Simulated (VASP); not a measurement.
Crystal: MgCu2.

```xyz
6
Lattice="0.0000 3.5105 3.5105 3.5105 0.0000 3.5105 3.5105 3.5105 0.0000" Properties=species:S:1:pos:R:3 pbc="T T T"
Mg    0.0000    0.0000    0.0000
Mg    1.7552    1.7552    1.7552
Cu    4.3881    4.3881    4.3881
Cu    4.3881    2.6329    2.6329
Cu    2.6329    2.6329    4.3881
Cu    2.6329    4.3881    2.6329
```

- Program: VASP 6.6.1
- Task: relaxation of cell and atoms
- Functional: PBEsol
- Potentials or basis: VASP PAW PBE potentials, release 64 (Mg, Cu)
- Cutoff: 600 eV
- k mesh: 10 × 10 × 10
- Occupations: methfessel-paxton, width 0.1 eV
- Spin: no spin polarisation

At the start: pressure -3.2 GPa; volume 14.42 Å³/atom.

Where does the relaxation end?

Over 7 steps the energy falls by 4.8 meV/atom and the volume is 13.96 Å³/atom (-3.2 %); space group Fd-3m (No. 227, to 0.05 Å).

Step by step:
| step | energy change (eV) | largest force (eV/Å) | pressure (GPa) | volume (Å³) |
| --- | --- | --- | --- | --- |
| 1 | 0.0000 | 0.0000 | -3.23 | 86.52 |
| 2 | -0.0263 | 0.0000 | 0.96 | 82.93 |
| 3 | -0.0287 | 0.0000 | 0.13 | 83.72 |
| 4 | -0.0286 | 0.0000 | -0.20 | 83.82 |
| 5 | -0.0286 | 0.0000 | -0.19 | 83.81 |
| 6 | -0.0287 | 0.0000 | -0.13 | 83.77 |
| 7 | -0.0287 | 0.0000 | 0.11 | 83.77 |

Final structure:
```xyz
6
Lattice="0.0000 3.4729 3.4729 3.4729 0.0000 3.4729 3.4729 3.4729 0.0000" Properties=species:S:1:pos:R:3 pbc="T T T"
Mg    0.0000    0.0000    0.0000
Mg    1.7364    1.7364    1.7364
Cu    4.3411    4.3411    4.3411
Cu    4.3411    2.6047    2.6047
Cu    2.6047    2.6047    4.3411
Cu    2.6047    4.3411    2.6047
```

Caveat: the PAW data sets were made with another functional, which shifts forces and pressure a little.

The PBEsol cell relaxation behind this (6 atoms in its input) needed 4 min (wall time) on 2 MPI ranks of Intel Xeon Platinum 8259CL (Skylake/Cascade Lake). Command: `mpirun -np 2 vasp_std > vasp.out`. The host was shared, so the time is rough.
